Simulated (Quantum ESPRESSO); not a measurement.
# CrBrO under changes of volume

One of the cells (17.396 Å³/atom); the others are scaled copies at fixed shape and fractional positions:

```xyz
6
Lattice="3.2320 0.0000 0.0000 0.0000 3.8630 0.0000 0.0000 0.0000 8.3600" Properties=species:S:1:pos:R:3 pbc="T T T"
Br    1.6160    0.0000    5.6848
Br    0.0000    1.9315    2.6752
Cr    0.0000    0.0000    7.5073
Cr    1.6160    1.9315    0.8527
O     1.6160    0.0000    0.2926
O     0.0000    1.9315    8.0674
```

| Property | Result |
| --- | --- |
| Program | Quantum ESPRESSO 7.5 |
| Functional | LDA |
| Potentials or basis | GBRV 1.5 LDA |
| Cutoff | 612 eV |
| Density cutoff | 4898 eV |
| k mesh | 6 × 5 × 3 |
| Occupations | fermi-dirac, width 0.05 eV |
| Spin | collinear spin, ferromagnetic start |
| Starting moments | [0.0, 0.0, 3.0, 3.0, 0.0, 0.0] μB |

| volume (Å³/atom) | energy over the lowest point (meV/atom) | pressure (GPa) | largest force (eV/Å) |
| --- | --- | --- | --- |
| 16.352 | 10.71 | 5.1 | 1.407 |
| 16.700 | 2.48 | 2.3 | 1.230 |
| 17.048 | 0.00 | -0.2 | 1.065 |
| 17.396 | 2.69 | -2.4 | 0.911 |
| 17.744 | 9.97 | -4.4 | 0.768 |
| 18.092 | ? | ? | ? |
| 18.440 | 36.46 | -7.8 | 0.712 |

Q: What does the run at 18.092 Å³/atom give?

A: Energy over the lowest point 21.38 meV/atom; pressure -6.2 GPa; largest force 0.645 eV/Å.

Worked out: A Birch-Murnaghan fit of order 3 (a polynomial in V^(-2/3)) to the other rows has its minimum at 17.03 Å³/atom with B0 = V·E''(V) = 116 GPa and B' = 4.5 at fixed shape and positions, which overstates the stiffness. It gives 21.37 meV/atom at 18.092 Å³/atom, against the run's 21.38, and -dE/dV = -6.1 GPa, against -6.2.

Energies are extrapolated to zero smearing.

Caveats: only a ferromagnetic start was run, and an antiferromagnetic order may lie lower in energy; forces of over 1 eV/Å show positions far from the minimum, so gaps and moduli don't describe the material at rest (some runs).

Run times: 7 timed runs behind this (LDA single point; inputs of 6 atoms) took 1.7 to 2.1 min of wall time each (median 1.9 min), on 2 MPI ranks of AMD EPYC 7R43 (Zen 3). Launch command: `OMP_NUM_THREADS=1 mpirun -n 2 pw.x -nk 2 -in pw.in > pw.out`. The hosts were shared with other jobs, which can slow a run.
